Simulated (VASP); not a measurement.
Crystal: TiAu.

```
Au Ti
1.0
     3.32226    0.00000    0.00000
     0.00000    3.32226    0.00000
     0.00000    0.00000    6.10292
Au Ti
2 2
Direct
  0.50000 0.00000 0.63966
  0.00000 0.50000 0.36034
  0.50000 0.00000 0.13550
  0.00000 0.50000 0.86450
```

Measurements of this composition are mostly on another form, of space group No. 51.

```yaml
Program: VASP 6.6.1
Task: single point
Functional: PBE
Potentials_or_basis: VASP PAW PBE potentials, release 64 (Au, Ti_sv)
Cutoff: 520 eV
k_mesh: 8 × 8 × 5
Occupations: fermi-dirac, width 0.05 eV
Spin: no spin polarisation
```

On this cell: pressure 2.7 GPa; largest force 0.119 eV/Å; band gap on the k mesh none (metal or under the smearing width).

The same run follows on a disturbed copy (atoms moved at random, drawn with an rms of 0.05 Å):

```
CELL_PARAMETERS angstrom
3.32226 0.00000 0.00000
0.00000 3.32226 0.00000
0.00000 0.00000 6.10292
ATOMIC_POSITIONS crystal
Au 0.50708 0.99446 0.64533
Au 0.00485 0.49349 0.36454
Ti 0.50359 0.00047 0.13615
Ti 0.00738 0.49366 0.87126
```

Task: What changes?

Result: The energy (extrapolated to zero smearing) moves by +0.6 meV/atom; pressure 2.5 GPa; largest force 0.257 eV/Å; band gap on the k mesh none (metal or under the smearing width).

Forces in eV/Å, atoms in the order of the input:
```
Au  -0.017 -0.006 -0.031
Au   0.003  0.099 -0.048
Ti   0.069 -0.185  0.165
Ti  -0.054  0.092 -0.086
```

Stress tensor (GPa, compression positive):
```
2.64 0.00 0.01
0.00 2.64 0.03
0.01 0.03 2.32
```

Of two timed runs behind this (PBE single point; inputs of 4 atoms), the shorter took 79 s of wall time and the longer 5 min, on one MPI rank of Intel Xeon Platinum 8488C (Sapphire Rapids). Launch command: `mpirun -np 1 vasp_std > vasp.out`. The hosts were shared, so the times are rough.
